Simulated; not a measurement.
# NaBi (P4/mmm): further runs

Runs on NaBi. Level: PBE. Tasks: single point, relaxation of cell and atoms.

Program: an electronic-structure code. These are calculated values, not measurements. Logs are shortened: lines on timing, memory, paths and dates and some standing lists are left out, and cuts for length are marked.

### 1 Starting point

Symmetry: P4/mmm, No. 123, tetragonal system. Conventional cell: a = 3.405 Å, b = 3.405 Å, c = 4.867 Å, α = 90.00°, β = 90.00°, γ = 90.00°. Around Bi (site symmetry 4/mmm) lie 4 Bi at 3.41 Å and 8 Na at 3.42 Å. Na (site symmetry 4/mmm) is surrounded by 4 Na at 3.41 Å and 8 Bi at 3.42 Å.

The cell is a database's computed one.

### 2 Single point, PBE

The input, input.yaml:

```yaml
crystal:
  lattice:
    - [3.40520362, 0.0, 0.0]
    - [0.0, 3.40520362, 0.0]
    - [0.0, 0.0, 4.86713862]
  atoms:
    - { symbol: Bi, position: [0.0, 0.0, 0.0] }
    - { symbol: Na, position: [0.5, 0.5, 0.5] }
hamiltonian:
  xc: pbe
  pseudopotentials: { kind: paw }
kpoints:
  mp_grid: { grid: [8, 8, 6] }
scf:
  occupations: { method: gaussian, width: 0.011 }
output:
  forces: true
  stress: true
  eigenvalues: true
  write_density: true
  write_potential: true
  elf: true
  volumetric_format: npy
```

Potentials or basis: built-in PAW.

The run is started by

```sh
dft run input.yaml --threads 2 --pin off --max-ram 5632MiB --backend cpu --events-out ev --progress --plain --runs-dir out
```

Output:

```text
Warning: RAYON_NUM_THREADS=2 ignored (pool sized by the plan → 2); use --threads N
Engine: dft, aarch64-unknown-linux-gnu
Pseudopotentials: kind: paw
Pseudopotential: Bi, paw, valence charge 15, recommended cutoff 420 eV (normal), Bi.paw
Pseudopotential: Na, paw, valence charge 9, recommended cutoff 420 eV (normal), Na.paw
Functional definition: PBE
  parameter kappa = 0.804
  parameter beta = 0.06672455060314922
  exchange = pbe_x(kappa = kappa, mu = beta*pi^2/3)
  correlation = pbe_c(beta = beta)
Crystal: 2 atoms, lattice volume = 56.436 Å³
Basis set: ecut = 420 eV, 1093 PW (Γ), exchange–correlation on 48×48×72 points (8 copies of the dense FFT grid, shifted against one another)
Bands: 16, of which v1, the nominal top of the filled ones, is band 12 counted from 1 (11 counted from 0)
Symmetry: 16 space group operations
Space group: P4/mmm (ITA 123), of the structure as read, at distance tolerance 3.8e-5 Å
k-points: 60 of 384
Non-local potential: Bi, projectors of the file, l = 0: 2, l = 1: 2, l = 2: 2, l = 3: 2
Non-local potential: Na, projectors of the file, l = 0: 3, l = 1: 2, l = 2: 1
PAW form: soft (Blöchl's): semilocal exchange-correlation on the pseudo side does not see the compensation charge
PAW one-centre angular grid: Bi, 590 points (default); XC on 64 Gauss nodes
PAW one-centre angular grid: Na, 110 points (default); XC on 64 Gauss nodes
Initial density: superposition of atomic densities (neutral atoms: chi_scale 0, normalization atom), corrected by the library's trained network
Initial wavefunctions: pseudopotential atomic-orbital guess
Functional: x = pbe(κ = 0.804, μ = 0.2195149727645171), c = pbe(β = 0.06672455060314922)
SCF iter   1: F=—  HF=-13883.597208 eV  |F-HF|=—  |Δ(HF+E_count)|=         —  Δρ=3.43e-3  dr2=1.57e-2  ethr=1.77e-3  ⟨swp⟩=6.0  Hψ=4594  notcnv=0
preconditioner: auto → none  [insulator: Δε(μ)=0.036 eV  Ē_g=9.292 eV  σ=0.011 eV  W_gap=0.81  n_scr=14 (ndim 8)  ℏωp=12.1 eV  f_vac=0.000  D(μ)=2.89/eV (n_scr^D=28)  ε∞_Penn≈2.7]
SCF iter   2: F=—  HF=-13883.591153 eV  |F-HF|=—  |Δ(HF+E_count)|=   6.06e-3  Δρ=8.65e-4  dr2=7.58e-4  ethr=6.52e-5  ⟨swp⟩=2.5  Hψ=1793  notcnv=0  defer=13
SCF iter   3: F=—  HF=-13883.591035 eV  |F-HF|=—  |Δ(HF+E_count)|=   1.18e-4  Δρ=2.95e-4  dr2=5.80e-5  ethr=3.16e-6  ⟨swp⟩=2.0  Hψ=1654  notcnv=0  defer=13
SCF iter   4: F=—  HF=-13883.590999 eV  |F-HF|=—  |Δ(HF+E_count)|=   3.58e-5  Δρ=9.34e-5  dr2=4.91e-6  ethr=2.42e-7  ⟨swp⟩=2.8  Hψ=1404  notcnv=0  defer=13
SCF iter   5: F=—  HF=-13883.591004 eV  |F-HF|=—  |Δ(HF+E_count)|=   4.50e-6  Δρ=1.58e-5  dr2=1.22e-7  ethr=2.05e-8  ⟨swp⟩=2.0  Hψ=1124  notcnv=0  defer=13
SCF iter   6: F=-13883.591004 eV  HF=-13883.591004 eV  |F-HF|=2.39e-9  |Δ(HF+E_count)|=   8.45e-8  Δρ=3.34e-6  dr2=3.81e-9  ethr=4.17e-10  ⟨swp⟩=10.7  Hψ=6601  notcnv=0
SCF 1 converged in 6 iterations: F = -13883.591004 eV  dr2 = 3.81e-9
SCF converged after 6 iterations
Free energy (F): -13883.591004 eV
Harris-Foulkes:  -13883.591004 eV  (|F-HF|=2.39e-9)
Internal energy: -13883.590748 eV  (E = F + TS)
E sigma→0 (E₀):  -13883.590876 eV
Entropy (-TS):   -0.000255 eV (-0.128 meV/atom)
Fermi energy:    7.692186 eV
--- Per-component energies (eV) ---
  E_band       = -319.597659
  E_kinetic    = 423.769523
  E_local      = -2778.171795  (includes V_loc(G=0)·N_el)
  E_nonlocal   = 674.035788
  E_hartree    = 940.584525
  E_xc         = -190.248367
  E_vxc        = -194.429421  (∫ρ·V_xc dr)
  E_paw        = -10926.465193  (= ΣΔE_a)
  E_vpaw       = -325.969219  (= ΣTr[D̂ρ^β])
  E_aug_tail   = -0.000480  (compensation charges beyond the density's cutoff)
  E_ewald      = -2027.094751
  E_smearing   = -0.000255  (= −TS)
  E_closure    = 0.000000  (closes the sum)
  Σ components = -13883.591004   (vs F -13883.591004, Δ=0.00e0)
--- Forces (eV/Å), atoms counted from 1 ---
  atom   1  Bi    -0.00000000     0.00000000     0.00000000
  atom   2  Na     0.00000000    -0.00000000    -0.00000000
  max |Σ_I F_I| component: 8.60e-29 eV/Å
--- Stress (GPa, compression-positive) ---
        0.941919       0.000000       0.000000
        0.000000       0.941919       0.000000
        0.000000       0.000000       0.618931
  P = ⅓ Tr σ = 0.8343 GPa (8.343 kbar)
--- Band table (eV; the first three rows and the last of 60) ---
  k-point 0: bands = ["-44.7954", "-16.7091", "-16.7014", "-16.7014", "-14.9228", "-14.7230", "-14.7223", "-14.6710", "-14.6710", "-4.1520", "5.7625", "8.2122", "10.7217", "10.7217", "13.9978", "14.5269"]
  k-point 1: bands = ["-44.7954", "-16.7098", "-16.7015", "-16.7015", "-14.9227", "-14.7223", "-14.7220", "-14.6709", "-14.6709", "-4.1076", "4.9062", "9.5318", "10.7632", "10.7632", "14.0988", "14.6699"]
  k-point 2: bands = ["-44.7954", "-16.7112", "-16.7018", "-16.7018", "-14.9227", "-14.7223", "-14.7201", "-14.6707", "-14.6707", "-4.0146", "3.9233", "10.8500", "10.8500", "11.8886", "14.3240", "15.0980"]
  k-point 59: bands = ["-44.7909", "-16.7460", "-16.7460", "-16.7004", "-14.8404", "-14.7249", "-14.7249", "-14.6345", "-14.6118", "-0.9531", "5.4324", "5.4324", "7.5623", "10.8141", "11.3154", "11.3154"]
```

It took 1.9 s on 2 threads of Arm Neoverse V1, shared host; peak memory 0.34 GiB.

What came out:

| Item | Value |
| --- | --- |
| Free energy | -13883.5910 eV |
| Pressure | 0.8 GPa |
| Band gap on the k mesh | none (metal or under the smearing width) |

Levels at points of the mesh, in eV from the Fermi level:
| k point | band 8 | band 9 | band 10 | band 11 | band 12 | band 13 | band 14 | band 15 | band 16 |
| --- | --- | --- | --- | --- | --- | --- | --- | --- | --- |
| (0.00, 0.00, 0.00) | -22.36 | -22.36 | -11.84 | -1.93 | 0.52 | 3.03 | 3.03 | 6.31 | 6.83 |
| (0.00, 0.00, -0.50) | -22.36 | -22.36 | -11.66 | -4.14 | 3.20 | 3.20 | 6.25 | 6.51 | 7.99 |
| (0.00, -0.50, 0.00) | -22.36 | -22.32 | -10.27 | -4.24 | -0.24 | 3.10 | 4.63 | 4.64 | 4.70 |
| (0.00, -0.50, -0.50) | -22.36 | -22.31 | -10.16 | -3.87 | -2.01 | 1.40 | 4.88 | 8.53 | 9.35 |
| (-0.50, -0.50, 0.00) | -22.33 | -22.31 | -8.77 | -2.48 | -2.48 | 1.61 | 2.49 | 5.73 | 6.42 |
| (-0.50, -0.50, -0.50) | -22.33 | -22.30 | -8.65 | -2.26 | -2.26 | -0.13 | 3.12 | 3.62 | 3.62 |

Caveat: spin-orbit coupling is left out, which moves the levels of the heavy elements.

### 3 Relaxation of cell and atoms, PBE

input.yaml: that of step 2 with these lines changed.

```diff
@@ -14,3 +14,3 @@
 scf:
-  occupations: { method: gaussian, width: 0.011 }
+  occupations: { method: fermi_dirac, width: 0.05 }
 output:
@@ -18,6 +18,5 @@
   stress: true
-  eigenvalues: true
-  write_density: true
-  write_potential: true
-  elf: true
-  volumetric_format: npy
+relax:
+  f_tol: 0.01
+  max_steps: 40
+  cell: { stress_tol: 0.05 }
```

Potentials or basis: built-in PAW.

The run is started by

```sh
dft run input.yaml --threads 2 --pin off --max-ram 5632MiB --backend cpu --events-out ev --progress --plain --runs-dir out
```

Run time: 5.1 s. Hardware: 2 threads of Arm Neoverse V1, shared host; peak memory 0.35 GiB.

Results (log left out):

* Free energy: -13883.5990 eV
* Relaxed volume: 28.95 Å³/atom
* Relaxed cell: a = 3.441 Å, b = 3.441 Å, c = 4.890 Å, α = 90.00°, β = 90.00°, γ = 90.00°
* Space group after relaxing (to 0.05 Å): P4/mmm (No. 123)
* Energy gained by relaxing: 2.0 meV/atom
* Ionic steps: 4
* Pressure after relaxing: 0.0 GPa

The path:
| step | energy change (eV) | largest force (eV/Å) | volume (Å³) |
| --- | --- | --- | --- |
| 1 | 0.0000 | 0.0000 | 56.44 |
| 2 | -0.0038 | 0.0000 | 57.61 |
| 3 | -0.0039 | 0.0000 | 57.90 |
| 4 | -0.0041 | 0.0000 | 57.90 |

Final structure:
```
CELL_PARAMETERS angstrom
3.44112 0.00000 0.00000
0.00000 3.44112 0.00000
0.00000 0.00000 4.88969
ATOMIC_POSITIONS crystal
Bi 0.00000 0.00000 0.00000
Na 0.50000 0.50000 0.50000
```

Caveat: the plane-wave basis is chosen anew once the cell has moved, so the energies of steps on either side of that aren't comparable; spin-orbit coupling is left out, which moves the levels of the heavy elements.
